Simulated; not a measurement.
Space group P3m1 (No. 156). a = 4.331 Å, b = 4.331 Å, c = 5.211 Å, α = 90.00°, β = 90.00°, γ = 120.00°
```tsv
atom	site	symmetry	x	y	z
Ba	1a	3m.	0.0000	0.0000	0.0021
Al	1c	3m.	0.6667	0.3333	0.4655
Si	1b	3m.	0.3333	0.6667	0.5441
H	1c	3m.	0.6667	0.3333	0.1311
```

Equation of state of this BaAlSiH structure (not necessarily the ground state), with shape and atoms relaxed at each volume where symmetry leaves them free. Computed with DFT PBE, scalar-relativistic, plane waves, PAW.

Cutoff 420 eV; k points 6×6×6 on the computed 4-atom cell (Γ-centred); Gaussian smearing, width 0.02 eV; no spin polarisation.

| V (Å³/atom) | E − E(largest V) (meV/atom) | P (GPa) | gap on mesh (eV) |
| --- | --- | --- | --- |
| 18.619 | 27.61 | 7.51 | 0.66 |
| 19.254 | 2.49 | 5.22 | 0.69 |
| 19.889 | -14.17 | 3.23 | 0.72 |
| 20.524 | -23.46 | 1.50 | 0.76 |
| 21.158 | -26.37 | 0.00 | 0.78 |
| 21.793 | -23.73 | -1.30 | 0.79 |
| 22.428 | -16.28 | -2.43 | 0.81 |
| 23.274 | 0.00 | -3.70 | 0.80 |

Fit a third-order Birch–Murnaghan equation to E(V).

V0 = 21.16 Å³/atom, B0 = 46 GPa, B0' = 3.7.

Spin-orbit coupling is left out, which matters for the bands of heavy elements.

Wall times with 4 atoms in the input, where recorded: PBE fixed-volume relaxation (7 runs), 25 to 31 s each; PBE cell relaxation, 44 s. They ran on one thread of Arm Neoverse V1. Each time covers all that its run computed. The hosts were shared, so the times are rough. The program was a development build.
